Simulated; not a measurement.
# RbAlF₄ squeezed and stretched

A database entry relaxed whole under r2SCAN (P4/mmm):

```xyz
6
Lattice="3.6590 0.0000 0.0000 0.0000 3.6590 0.0000 0.0000 0.0000 6.2673" Properties=species:S:1:pos:R:3 pbc="T T T"
Rb    1.8295    1.8295    3.1337
Al    0.0000    0.0000    0.0000
F     1.8295    0.0000    0.0000
F     0.0000    1.8295    0.0000
F     0.0000    0.0000    1.7633
F     0.0000    0.0000    4.5040
```

The cell was scaled uniformly, its shape held, and the atoms relaxed at each volume with plane-wave PAW DFT (r2SCAN, 500 eV, 8×8×6 Γ-centred mesh, fermi-dirac occupations of width 0.020 eV; no spin, no spin-orbit coupling). One row is withheld.

| volume (Å³/atom) | energy over the lowest (meV/atom) | pressure (GPa) | gap over mesh and path (eV) |
| --- | --- | --- | --- |
| 13.146 | 12.0 | 4.89 | 8.406 |
| 13.425 | 5.1 | 3.06 | 8.291 |
| 13.705 | ? | ? | ? |
| 13.985 | 0.0 | -0.02 | 8.057 |
| 14.264 | 1.2 | -1.29 | 7.942 |
| 14.544 | 4.4 | -2.41 | 7.829 |
| 14.824 | 9.6 | -3.41 | 7.717 |

Q: Fit the pressures of the other rows to the third-order Birch-Murnaghan form.

A: With f = [(V₀/V)^(2/3) − 1]/2 and P = 3B₀f(1 + 2f)^(5/2)[1 + 3(B₀′ − 4)f/2], least squares gives V₀ = 13.98 Å³ an atom, B₀ = 67.8 GPa and B₀′ = 5.2; the rows miss the fit by less than 0.01 GPa. The slope of the energies differs from these pressures by less than 0.05 GPa.

Q: How does the gap move with volume?

A: A parabola in ln(V/V₀) through the other rows has the slope dE_g/d ln V = -5.7 eV at V₀, so by B₀ the gap moves by +85 meV a GPa at this fixed shape: it widens under pressure.

Q: What does the withheld row hold?

A: The fit gives 1.42 GPa at 13.705 Å³; the run gave 1.42 GPa and 1.2 meV an atom. Its gap is 8.173 eV, against 8.173 eV from the parabola.

Caveats: the shape of the cell was held, so B₀ is an upper bound where the axes differ in stiffness; 0 K, fixed nuclei; the symmetry was kept, and this need not be the phase that is stable at 0 K; one mesh for all volumes; r2SCAN gaps lie as a rule under measured ones; the slope of the gap can be off by tens of per cent, more where shallow d levels or spin-orbit coupling act on the edges; pressure is positive in compression.

Cost: 8 timed runs behind this (inputs of 6 atoms) took 30 to 54 s of wall time each (median 44 s), on 2 threads of Arm Neoverse V2. Launch command: `dft run input.yaml --threads 2 --pin off --max-ram 5632MiB --backend cpu --events-out ev --progress --plain --runs-dir out`. The hosts were shared with other jobs. The program was a development build.
